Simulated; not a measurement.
# AlGaAs2: symmetry broken, then relaxed

All numbers below come from an electronic-structure code, DFT PBEsol, scalar-relativistic, plane waves, PAW. Settings: plane waves to 420 eV, k-mesh 6×6×8 (Γ-centred), Gaussian smearing 0.05 eV. No spin polarisation. Energies are free energies at this smearing, counted from the undisturbed cell; pressure is positive in compression.

Zero of the scan (relaxed at this level; it needn't be the usual structure):

```
CELL_PARAMETERS angstrom
2.00427 -3.47150 0.00000
4.00854 0.00000 0.00000
2.00427 -1.15717 13.08862
ATOMIC_POSITIONS crystal
Al 0.50011 0.50011 0.49966
Al 0.00011 0.00011 0.99966
Ga 0.74993 0.74993 0.75020
Ga 0.24993 0.24993 0.25020
As 0.93750 0.93750 0.18750
As 0.43750 0.43750 0.68750
As 0.68745 0.68745 0.93764
As 0.18745 0.18745 0.43764
```

The atoms are displaced (Å, in the unstrained cell):

```tsv
atom	ux	uy	uz
Al1	-0.029	0.003	-0.073
Al2	-0.060	0.000	-0.032
Ga3	0.037	-0.074	0.044
Ga4	0.070	-0.017	-0.001
As5	-0.059	-0.001	-0.034
As6	0.022	0.099	0.032
As7	-0.004	-0.022	0.050
As8	0.021	0.012	0.013
```

The cell is strained by (0.0508, -0.0635, 0.0093, 0.0190, -0.0176, 0.0438) (xx, yy, zz, yz, xz, xy; engineering shear). Cell and atoms are then relaxed.

Q: Does the relaxation return to the undisturbed structure?

A: Yes (up to a choice of domain or origin): same space group and volume, and an energy 0.0 meV/atom from it. The disturbance itself cost 124.7 meV/atom. The final space group reads R3m (tolerance 0.05 Å) and the volume changes by -0.08 %.

Final structure:

```
Al Ga As
1.0
     2.00499   -3.47092   -0.00217
     4.01073    0.00040    0.00000
     2.00486   -1.14790   13.07194
Al Ga As
2 2 4
Direct
  0.50020 0.50011 0.49958
  0.00018 0.00001 0.99956
  0.74994 0.75011 0.75016
  0.24995 0.25000 0.25016
  0.93743 0.93755 0.18754
  0.43744 0.43761 0.68755
  0.68741 0.68726 0.93772
  0.18745 0.18734 0.43773
```

The relaxation, step by step (energy from the first step; small jumps at an unchanged geometry come where the plane waves are selected anew for the new cell):

```
step  ΔE (meV/atom) largest force component (eV/Å) pressure (GPa)
   1            0.0                           2.974            2.30
   2         -111.5                           0.863            1.06
   3         -124.1                           0.028            0.08
   4         -124.4                           0.004            0.02
   5         -124.7                           0.005            0.04
```

Frames along the relaxation (Å, eV/Å):

```xyz
8
Lattice="2.030 -3.207 -0.051 4.212 0.088 -0.035 1.966 -0.916 13.182" Properties=species:S:1:pos:R:3:forces:R:3 pbc="T T T" step=1
Al    4.074   -2.016    6.470    0.770    1.160    1.201
Al    1.903   -0.917   13.146    0.818    0.685    0.616
Ga    6.193   -3.094    9.868    0.029    2.888    0.671
Ga    2.126   -1.024    3.276   -0.610    0.767    0.095
As    6.159   -3.098    2.358    0.644   -0.742    0.007
As    4.108   -1.900    9.058   -0.099   -2.974   -1.205
As    6.130   -3.023   12.352   -0.820   -0.692   -0.666
As    2.053   -0.974    5.766   -0.731   -1.091   -0.719
8
Lattice="2.031 -3.390 -0.028 4.068 0.000 -0.007 2.008 -1.032 13.032" Properties=species:S:1:pos:R:3:forces:R:3 pbc="T T T" step=2
Al    4.038   -2.203    6.494    0.219    0.402    0.114
Al    1.968   -1.041   13.014    0.264    0.288    0.185
Ga    6.092   -3.355    9.733    0.045    0.856    0.305
Ga    2.052   -1.111    3.249   -0.131    0.264    0.155
As    6.101   -3.370    2.414    0.108   -0.252   -0.116
As    4.066   -2.167    8.950   -0.072   -0.863   -0.190
As    6.062   -3.301   12.201   -0.230   -0.291   -0.214
As    2.028   -1.063    5.717   -0.203   -0.404   -0.239
8
Lattice="2.009 -3.453 0.004 4.021 0.002 0.001 2.012 -1.166 13.098" Properties=species:S:1:pos:R:3:forces:R:3 pbc="T T T" step=3
Al    4.021   -2.302    6.548    0.001   -0.006    0.000
Al    2.009   -1.163   13.094    0.004   -0.005    0.001
Ga    6.033   -3.462    9.829   -0.004    0.013    0.013
Ga    2.013   -1.151    3.279   -0.004   -0.002    0.003
As    6.031   -3.458    2.461    0.001    0.003   -0.018
As    4.023   -2.316    9.008    0.001   -0.011   -0.028
As    6.028   -3.470   12.282    0.001    0.006    0.015
As    2.011   -1.159    5.732    0.000    0.004    0.014
8
Lattice="2.005 -3.471 -0.002 4.011 0.000 0.000 2.005 -1.148 13.072" Properties=species:S:1:pos:R:3:forces:R:3 pbc="T T T" step=4
Al    4.010   -2.309    6.529   -0.001    0.000    0.000
Al    2.004   -1.148   13.066    0.000    0.001    0.001
Ga    6.016   -3.464    9.804   -0.001   -0.001   -0.001
Ga    2.005   -1.155    3.269    0.000    0.000    0.000
As    6.016   -3.469    2.450   -0.001    0.000   -0.004
As    4.011   -2.307    8.987    0.000    0.000   -0.004
As    6.015   -3.462   12.256    0.001   -0.001    0.004
As    2.005   -1.153    5.722    0.001    0.000    0.004
8
Lattice="2.005 -3.471 -0.002 4.011 0.000 0.000 2.005 -1.148 13.072" Properties=species:S:1:pos:R:3:forces:R:3 pbc="T T T" step=5
Al    4.010   -2.309    6.529   -0.001    0.000   -0.001
Al    2.004   -1.148   13.066    0.000    0.000    0.001
Ga    6.016   -3.464    9.804   -0.001   -0.001   -0.001
Ga    2.005   -1.155    3.269    0.000    0.000   -0.001
As    6.016   -3.469    2.450   -0.001    0.000   -0.003
As    4.011   -2.307    8.987    0.000    0.001   -0.004
As    6.015   -3.462   12.256    0.001    0.000    0.005
As    2.005   -1.153    5.722    0.001    0.001    0.004
```

Cost: 3 runs of about 17 core-minutes in all, on Arm Neoverse V2 (shared hosts).